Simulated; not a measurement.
## RbAuC$_{2}$: what symmetry allows forces and stress to be

```
CELL_PARAMETERS angstrom
4.27356 0.00000 0.00000
0.00000 4.46079 -0.07976
0.00000 -0.09126 5.46854
ATOMIC_POSITIONS crystal
Rb 0.47832 0.50000 0.50000
C 0.99733 0.01814 0.62274
C 0.99733 0.98186 0.37726
Au 0.02702 0.00000 0.00000
```

All numbers below come from DFT PBE, scalar-relativistic, plane waves, PAW.

Plane waves to 420 eV, a k mesh through Γ of 6×6×6 on the computed 4-atom cell and Gaussian smearing (0.02 eV); no spin polarisation.

This distorted cell has space group P2, with 2 operations.

Question: Without a calculation: in which directions can each atom feel a force?

Answer: A force must be left unchanged by every operation that keeps its atom in place, so it lies in the space that those operations leave fixed. Atoms that the group maps onto each other feel forces of one size.
```csv
atom,site symmetry,operations at the site,equivalent to atom,allowed force (Cartesian)
Rb1,2,2,1,"along (1.00, 0.00, 0.00)"
C2,1,1,2,any direction
C3,1,1,2,any direction
Au4,2,2,4,"along (1.00, 0.00, 0.00)"
```

That leaves 5 independent force components of 12, tied by 1 condition that the forces sum to zero, so 4 remain. A relaxation in this cell that keeps the symmetry moves the atoms in these directions alone.

Question: And the stress tensor?

Answer: It must be invariant under the point group, which leaves 4 independent components: xz, xy vanish.

Question: Do the computed values obey this?

Answer: Yes. Forces (eV/Å):
```
Rb1  0.189  0.000  0.000
C2   0.299 -0.983 -4.837
C3   0.299  0.983  4.837
Au4 -0.788  0.000  0.000
```

Stress (GPa, compression positive, xx yy zz yz xz xy): 2.28 1.85 -21.23 -0.96 0.00 0.00. The program imposes the same operations on density, forces and stress, so this confirms the analysis and is no independent test of the calculation.

Spin–orbit coupling is left out, which can shift energies with elements as heavy as these.

The PBE single point behind this (4 atoms in its input) took 35 s of wall time on one thread (processor not recorded). The command was `dft run input.yaml --threads 1 --pin off --max-ram 1331MiB --backend cpu --events-out ev --progress --plain --runs-dir out`. The program was a development build.
